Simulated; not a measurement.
NbPd₃: levels along high-symmetry lines

```
CELL_PARAMETERS angstrom
-1.93500 1.93500 3.98000
1.93500 -1.93500 3.98000
1.93500 1.93500 -3.98000
ATOMIC_POSITIONS crystal
Nb 0.00000 0.00000 0.00000
Pd 0.75000 0.25000 0.50000
Pd 0.25000 0.75000 0.50000
Pd 0.50000 0.50000 0.00000
```

Atoms are numbered in the order listed.

The cell comes from COD entry 1522416, which wasn't checked; take it as a given geometry.

Spin polarisation is left out, and whether a magnetic state lies lower isn't shown here.

Method: DFT, PBE, all-electron LAPW, scalar-relativistic.

The runs use a Γ-centred 15×15×15 k mesh, Fermi–Dirac smearing of 0.03 eV, basis error target 0.5 meV/atom, no spin polarisation.

Points in fractions of the reciprocal vectors of this cell: Γ (0, 0, 0), X (0, 0, 0.5), P (0.25, 0.25, 0.25), N (0, 0.5, 0), M (0.5, 0.5, -0.5), S (0.309, 0.691, -0.309), S0 (-0.309, 0.309, 0.309). The path joins them by straight lines in the order Γ–X–P–N–Γ–M–S–S0–Γ; legs that retrace an earlier one aren't tabulated. Energies are in eV from the Fermi level.

(1) Metal or insulator at this level of theory?

(2) Tabulate bands 54 to 59, counted from the lowest band of the run, along the path.

## Answers

(1) No gap opens: metallic or semimetallic.

(2) 
```
k (1/Å)  point  band 54  band 55  band 56  band 57  band 58  band 59
   0.00      Γ    -1.51    -0.37     0.64     1.12     1.34     1.34
   0.29           -1.69    -0.70    -0.13     0.66     0.75     1.30
   0.57           -2.09    -1.21    -0.94     0.05     0.39     1.13
   0.86           -2.13    -1.03    -0.65    -0.15     0.94     0.95
   1.15      X    -1.78    -1.14     0.46     0.65     0.85     1.25
   1.25           -1.70    -1.21     0.14     0.60     0.98     1.22
   1.35           -1.57    -1.42    -0.44     0.61     1.13     1.18
   1.44           -1.74    -1.47    -1.03     0.71     1.00     1.39
   1.54      P    -1.80    -1.44    -1.43     0.85     0.85     1.55
   1.75           -2.02    -1.59    -1.24     0.58     1.05     1.28
   1.95           -2.01    -1.91    -0.88    -0.09     0.76     1.37
   2.15           -2.27    -1.61    -0.68    -0.61     0.19     1.18
   2.35      N    -2.19    -1.21    -1.12    -0.50    -0.11     1.00
   2.58           -2.03    -1.29    -1.23    -0.20     0.33     1.00
   2.81           -1.82    -1.04    -1.00     0.38     0.94     1.16
   3.03           -1.59    -0.58     0.19     0.73     0.95     1.38
   3.26      Γ    -1.51    -0.37     0.64     1.12     1.34     1.34
   3.45           -1.48    -0.37     0.59     1.16     1.20     1.20
   3.65           -1.36    -0.37    -0.16     0.98     0.98     1.30
   3.85           -1.41    -1.17    -0.37     1.33     1.33     1.49
   4.05      M    -1.38    -1.09    -0.37     1.58     1.93     2.11
   4.20           -1.16    -1.11    -0.62     1.42     1.85     2.06
   4.36           -1.25    -1.01    -0.92     0.72     1.38     1.81
   4.51           -1.56    -0.90    -0.79    -0.36     0.73     1.69
   4.67      S    -1.59    -1.53    -1.13    -0.60     0.24     1.27
   4.89           -2.24    -1.39    -1.05    -0.56     0.01     1.06
   5.11           -2.19    -1.21    -1.12    -0.50    -0.11     1.00
   5.32           -2.24    -1.39    -1.05    -0.56     0.01     1.06
   5.54     S0    -1.59    -1.53    -1.13    -0.60     0.24     1.27
   5.79           -2.25    -1.60    -1.53    -0.50     0.16     0.85
   6.05           -1.89    -1.37    -1.20     0.03     0.77     1.04
   6.30           -1.64    -0.67    -0.01     0.66     0.83     1.46
   6.55      Γ    -1.51    -0.37     0.64     1.12     1.34     1.34
```

Timing: the run behind this (4 atoms in its input) took 5 min on one thread (processor not recorded). The command was `dft run input.yaml --threads 1 --pin off --max-ram 3072MiB --backend cpu --events-out ev --progress --plain --runs-dir out`. The program was a development build.
